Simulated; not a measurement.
# Relativity in Pa

```
Pa
1.0
    -1.97000    1.97000    1.62200
     1.97000   -1.97000    1.62200
     1.97000    1.97000   -1.62200
Pa
1
Direct
  0.00000 0.00000 0.00000
```

The cell is COD entry 1537782, as deposited and not checked against the literature; nothing was relaxed.

Where the f shell is localised, expect the real compound to differ from this run without U.

One fixed cell is solved with PBE by all-electron LAPW under different relativistic treatments. Pressure is positive in compression.

Sampling and basis: a Γ-centred 13×13×13 k mesh, Fermi–Dirac smearing of 0.05 eV, basis error target 0.5 meV/atom, no spin polarisation.

Question: Order the settings by the pressure that they give at this fixed cell, lowest first.
A. scalar-relativistic
B. non-relativistic
C. with spin–orbit coupling

Answer: B (-18.54 GPa), A (-1.39 GPa), C (-0.90 GPa).

| setting | P (GPa) | lowest level at Γ above −25 eV, from the valence-band top or, without a gap, the Fermi level (eV) |
| --- | --- | --- |
| scalar-relativistic | -1.39 | -16.61 |
| non-relativistic | -18.54 | -11.57 |
| with spin–orbit coupling | -0.90 | -23.39 |

Cost: 3 timed runs behind this needed 20 s to 3.8 min of wall time each, on one thread (processor not recorded). The program was a development build.
